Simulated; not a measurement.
A run of the program:

input.yaml

```yaml
crystal:
  lattice:
    - [2.91612407, 0.0, 0.0]
    - [0.0, 2.91612407, 0.0]
    - [0.0, 0.0, 2.91612407]
  atoms:
    - { symbol: Ru, position: [0.0, 0.0, 0.0], spin: 1.0 }
    - { symbol: Si, position: [0.5, 0.5, 0.5] }
hamiltonian:
  xc: { name: BHLYP }
  pseudopotentials: { kind: nc, accuracy: standard }
magnetization:
  spin_polarized: true
kpoints:
  mp_grid: { grid: [5, 5, 5] }
scf:
  occupations: { method: gaussian, width: 0.02 }
  n_extra_bands: 6
  mixing: { algorithm: msr1, beta: 0.5, ndim: 2 }
output:
  forces: true
  stress: true
  eigenvalues: true
  dos: { projected: true, de: 0.05 }
```

Potentials or basis: PseudoDojo standard (PBE files).

Command:

```sh
$ dft run input.yaml --threads 1 --pin off --max-ram 2560MiB --backend cpu --events-out ev --progress --plain --runs-dir out
```

Hardware: 1 thread of Arm Neoverse N1, with other jobs on the host.

Estimate the wall time of this run.

Run time: 100 s on 1 thread of Arm Neoverse N1, with other jobs on the host, peak memory 0.8 GiB. Counts: scf iterations 31, plane waves 2109, k points 10, bands 16.
